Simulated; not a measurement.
Input and command of a calculation (plane waves; scalar-relativistic PAW potentials unless the input names others):

```yaml
crystal:
  lattice:
    - [-2.5252671303, 2.5252671303, 1.3764310442]
    - [2.5252671303, -2.5252671303, 1.3764310442]
    - [2.5252671303, 2.5252671303, -1.3764310442]
  atoms:
    - { symbol: Ge, position: [0.25, 0.75, 0.5] }
    - { symbol: Ge, position: [0.5, 0.5, 0.0] }
basis:
  ecutwfc: 420
kpoints:
  mp_grid: { grid: [16, 16, 16] }
hamiltonian:
  xc: pbe
scf:
  occupations: { method: gaussian, width: 0.1 }
  max_iter: 2
output:
  forces: true
  eigenvalues: true
  stress: true
relax:
  adjacent_minimum: "off"
  f_tol: 0.01
  max_steps: 30
  cell: { stress_tol: 0.1, fix: [volume] }
```

```bash
dft run input.yaml --threads 1 --pin off --max-ram 2560MiB --backend cpu --events-out ev --progress --plain --runs-dir out
```

Abridged log:
```
Basis set: ecut = 420 eV, 681 PW (Γ), exchange–correlation on 54×54×54 points (8 copies of the dense FFT grid, shifted against one another)
Bands: 18, of which v1, the nominal top of the filled ones, is band 14 counted from 1 (13 counted from 0)
Symmetry: 16 space group operations
k-points: 349 of 4096
SCF iter   1: F=—  HF=-8589.432091 eV  |F-HF|=—  |Δ(HF+E_count)|=         —  Δρ=1.26e-3  dr2=2.62e-4  ethr=1.77e-3  ⟨swp⟩=4.0  Hψ=56108  notcnv=0
SCF iter   2: F=—  HF=-8589.432260 eV  |F-HF|=—  |Δ(HF+E_count)|=   1.68e-4  Δρ=7.88e-4  dr2=1.10e-4  ethr=9.35e-7  ⟨swp⟩=2.0  Hψ=22343  notcnv=0
```

Question: Find the fault.

Answer: The fault is too few SCF iterations (scf.max_iter: not typed → 2, the first being the value of the sound run). Setting it back cures it. The log, from which this was withheld above, says: «Error: did not converge after 2 iterations: dr2 = 1.10e-4 (threshold 1.00e-7), under the density mixer `msr1`, which `scf.mixing.algorithm: auto` chose by the deck's other keys (type `scf.mixing.algorithm: msr1` to keep it); raise `scf.max_iter`, which need not help a stalled SCF, or adjust the mixing (`scf.mixing`) or, under a smearing, its width (`scf.occupations.width` …» The run stopped without converging. A reference run from the same start on usual settings converged, and the end of its own relaxation has pressure 8.06 GPa, largest force 0.000 eV/Å, no gap on the mesh (its cell was held, or driven to that pressure on purpose).

Time: 2.2 s on 1 thread of AMD EPYC 9R45 96-Core Processor (Zen 5), on a shared host, peak memory 0.49 GiB.